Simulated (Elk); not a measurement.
HgSe with the speed of light scaled

```
Hg Se
1.0
     0.00000    3.03900    3.03900
     3.03900    0.00000    3.03900
     3.03900    3.03900    0.00000
Hg Se
1 1
Direct
  0.00000 0.00000 0.00000
  0.25000 0.25000 0.25000
```

The cell is entry 1538663 of the Crystallography Open Database, unrelaxed.

Computed with Elk 11.2.3 (with local patches); functional PBE, scalar-relativistic. Settings: a Γ-centred 9×9×9 k mesh, Fermi–Dirac smearing of 0.054 eV, R·Kmax = 7.5, lmax = 8, sphere radii Hg 2.54, Se 2.18 bohr, no spin polarisation. Methods: all-electron APW+lo with Dirac cores.

Spin–orbit coupling is left out of the bands (the Dirac cores keep it), which matters for the heavy atoms. Elk's basis wasn't converged run by run.

The speed of light is multiplied by the factor in the first column at a fixed cell: 100 is the non-relativistic limit, and factors under 1 make relativity stronger than in nature. Core levels are depths below the Fermi level (valence top where gapped); d and s states are counted within 12 eV under the Fermi level.

```csv
c/c0,gap (eV),Hg 5s (eV),Hg 4p splitting (eV),centre of filled d (eV),filled s in the sphere (e),"sphere electrons − Z, Hg"
0.85,0.00,129.1,163.55,-5.61,0.80,-1.548
1,0.00,114.6,104.20,-6.36,0.62,-1.648
1.5,0.29,98.6,39.54,-7.36,?,?
100,0.98,88.8,0.01,-8.36,0.36,-1.800
```

(1) Fill in "sphere electrons − Z, Hg" for the row "1.5".

(2) What belongs in the row "1.5", column "filled s in the sphere (e)"?

(3) One more run gave gap (eV) = 0.92, Hg 5s (eV) = 89.6, Hg 4p splitting (eV) = 3.21, centre of filled d (eV) = -8.27, filled s in the sphere (e) = 0.37, sphere electrons − Z, Hg = -1.796. By which factor was the speed of light scaled?

(4) How does the Hg 4p splitting scale with c?

Answers

(1) -1.748.

(2) 0.45.

(3) 5. The s level of the table deepens steadily as c falls, which places it among the rows.

(4) From c/c0 = 0.85 to 1.5 it falls from 163.55 to 39.54 eV, a power of c^-2.50. First-order theory gives c^−2; the excess comes from higher orders in (Z/c)², which pull the p1/2 state in.

Run times: 5 timed runs behind this (inputs of 2 atoms) took 72 to 80 s of wall time each (median 76 s), on one thread of Arm Neoverse N1. Launch command: `OMP_NUM_THREADS=1 elk`. The hosts were shared with other jobs, which can slow a run.
